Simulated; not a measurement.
# InSb: an SCF session

Aim: a converged single point of InSb at the given geometry. System: InSb, its deposited structure (space group Pmm2); the cell holds 2 atoms. Source: COD entry 1540804; the sample's temperature and pressure aren't taken into account.

The COD entry's cell or inner coordinates are ideal or old and differ from later refinements, so a difference from it is no clean test against experiment.

Program: an electronic-structure code. Level of theory: DFT r2SCAN, PAW, plane waves, scalar-relativistic. These are calculated values, not measurements.

## 1. The starting structure

It takes space group Pmm2 (No. 25, orthorhombic). The conventional cell has a = 2.919 Å, b = 5.618 Å, c = 3.066 Å, α = 90.00°, β = 90.00°, γ = 90.00°. Around In (site symmetry mm2) lie 2 Sb at 2.91 Å and 4 In at 2.92 to 3.07 Å. Sb (site symmetry mm2) is surrounded by 2 In at 2.91 Å and 4 Sb at 2.92 to 3.07 Å.

As a file:

```cif
data_structure
_symmetry_space_group_name_H-M 'Pmm2'
_symmetry_Int_Tables_number 25
_cell_length_a 2.9190
_cell_length_b 5.6180
_cell_length_c 3.0660
_cell_angle_alpha 90.000
_cell_angle_beta 90.000
_cell_angle_gamma 90.000
_cell_volume 50.28
loop_
_atom_site_label
_atom_site_type_symbol
_atom_site_symmetry_multiplicity
_atom_site_Wyckoff_symbol
_atom_site_fract_x
_atom_site_fract_y
_atom_site_fract_z
_atom_site_occupancy
In1 In 1 a 0.00000 0.00000 0.00000 1
Sb1 Sb 1 b 0.00000 0.50000 0.75000 1
```

Labels such as Sb2 number the atoms in the order of the input file.

The search for lower states is off throughout, and inputs that name a mixer don't switch to direct minimisation unless they say so. Spin polarisation is off.

## 2. Running it

input.yaml reads:

```yaml
crystal:
  lattice:
    - [2.919, 0.0, 0.0]
    - [0.0, 5.618, 0.0]
    - [0.0, 0.0, 3.066]
  atoms:
    - { symbol: In, position: [0.0, 0.0, 0.0] }
    - { symbol: Sb, position: [0.0, 0.5, 0.75] }
hamiltonian:
  xc: r2scan
  pseudopotentials: { kind: paw }
basis:
  ecutwfc: 500
kpoints:
  mp_grid: { grid: [8, 5, 8] }
scf:
  occupations: { method: fermi_dirac, width: 0.1 }
  lower_state_search: "off"
  algorithm: density_mixing
  max_iter: 70
  mixing: { algorithm: broyden, ndim: 8, beta: 1.5 }
output:
  forces: true
  stress: true
```

Launch:

```
> dft run input.yaml --threads 2 --pin off --max-ram 5120MiB --backend cpu --events-out ev --progress --plain --runs-dir out
```

The log of the run:

```text
Error: invalid value for `scf.mixing.beta`: must be finite and in (0, 1]; got 1.5
```

Run time: 0.03 s. Hardware: 2 threads of Intel Xeon Platinum 8488C (Sapphire Rapids), shared host; peak memory 0.042 GiB.

## 3. What went wrong

The input was refused before the first iteration. Its message: invalid value for `scf.mixing.beta`: must be finite and in (0, 1]; got 1.5

Remedies tried next, one at a time: β lowered to 0.375; back to the default settings.

## 4. β lowered to 0.375

Edit input.yaml of step 2 so:

```diff
@@ -20,3 +20,3 @@
   max_iter: 70
-  mixing: { algorithm: broyden, ndim: 8, beta: 1.5 }
+  mixing: { algorithm: broyden, ndim: 8, beta: 0.375 }
 output:
```

Launch:

```
> dft run input.yaml --threads 2 --pin off --max-ram 5120MiB --backend cpu --events-out ev --progress --plain --runs-dir out
```

The log of the run, cut to the lines that bear on the results:

```text
[...]
Pseudopotentials: kind: paw
Pseudopotential: In, paw, valence charge 13, recommended cutoff 500 eV (meta_gga), In.paw
Pseudopotential: Sb, paw, valence charge 15, recommended cutoff 500 eV (meta_gga), Sb.paw
Functional definition: r2SCAN
[...]
Crystal: 2 atoms, lattice volume = 50.279 Å³
Basis set: ecut = 500 eV, 1281 PW (Γ), exchange–correlation on 96×180×96 points (64 copies of the dense FFT grid, shifted against one another)
Bands: 18, of which v1, the nominal top of the filled ones, is band 14 counted from 1 (13 counted from 0)
Symmetry: 4 space group operations
Space group: Pmm2 (ITA 25), of the structure as read, at distance tolerance 3.7e-5 Å
k-points: 75 of 320 (time reversal used)
[...]
SCF iter   1: F=-12110.692401 eV  HF=-12110.672453 eV  |F-HF|=1.99e-2  |Δ(HF+E_count)|=         —  Δρ=6.46e-3  dr2=1.12e-2  dr2_τ=4.25e-3  ethr=1.77e-3  ⟨swp⟩=5.7  Hψ=7181  notcnv=0
[...]
SCF iter   9: F=-12110.697403 eV  HF=-12110.697403 eV  |F-HF|=2.55e-8  |Δ(HF+E_count)|=   4.19e-9  Δρ=5.29e-6  dr2=2.12e-8  dr2_τ=1.91e-10  ethr=3.57e-10  ⟨swp⟩=5.0  Hψ=4656  notcnv=0
[...]
SCF converged after 9 iterations
Stability not checked: this state was not tested for a lower state beside it, because the mixer in use, unlike msr1, does not test its closes by its own steps (another_mixer; see scf.mixing.algorithm and scf.lower_state_search)
Free energy (F): -12110.697403 eV
[...]
E sigma→0 (E₀):  -12110.680274 eV
Entropy (-TS):   -0.034257 eV (-17.128 meV/atom)
Fermi energy:    11.620595 eV
[...]
--- Forces (eV/Å), atoms counted from 1 ---
  atom   1  In     0.00000000     0.00000000     0.15227441
  atom   2  Sb     0.00000000     0.00000000    -0.15226883
[...]
--- Stress (GPa, compression-positive) ---
        8.261659       0.000000       0.000000
        0.000000      12.948806       0.000000
        0.000000       0.000000       3.634119
  P = ⅓ Tr σ = 8.2815 GPa (82.815 kbar)
```

Run time: 8.3 s. Hardware: 2 threads of Intel Xeon Platinum 8488C (Sapphire Rapids), shared host; peak memory 0.57 GiB.

The run closes after 9 iterations, with no gap on the k-mesh.

## 5. Back to the default settings

Edit input.yaml of step 2 so:

```diff
@@ -18,5 +18,2 @@
   lower_state_search: "off"
-  algorithm: density_mixing
-  max_iter: 70
-  mixing: { algorithm: broyden, ndim: 8, beta: 1.5 }
 output:
@@ -24 +21,5 @@
   stress: true
+  write_density: true
+  write_potential: true
+  elf: true
+  volumetric_format: npy
```

Launch:

```
> dft run input.yaml --threads 2 --pin off --max-ram 5120MiB --backend cpu --events-out ev --progress --plain --runs-dir out
```

Its history (converged in 7 iterations):

```csv
iteration,Harris–Foulkes energy + 12111 (eV),density residual (eV)
1,0.3275,1.12e-02
2,0.3032,2.60e-03
3,0.3027,3.16e-04
4,0.3026,2.61e-05
5,0.3026,6.10e-06
6,0.3026,2.49e-07
7,0.3026,1.89e-08
```

Run time: 8.4 s. Hardware: 2 threads of Intel Xeon Platinum 8488C (Sapphire Rapids), shared host; peak memory 0.57 GiB.

The run closes after 7 iterations, with no gap on the k-mesh. Against step 4: the same free energy.

## 6. All tries on one scale

Decimal logarithm of the largest residual (eV) by iteration, counted through all cycles of a run:

```tsv
iteration	step 4	step 5
1	-2.0	-2.0
2	-2.4	-2.6
3	-3.0	-3.5
4	-3.8	-4.6
5	-4.5	-5.2
6	-5.2	-6.6
7	-6.3	-7.7
8	-6.8	-
9	-7.7	-
```

## 7. Results

| quantity | value |
| --- | --- |
| first try | input refused |
| step 4: β lowered to 0.375 | converged in 9 iterations |
| step 5: the default settings | converged in 7 iterations |
| state reached in step 5 | no gap on the k-mesh |
| largest force there | 0.152 eV/Å |

The run converges under 2 of the 2 changes tried; with “the default settings” it takes 7 iterations.
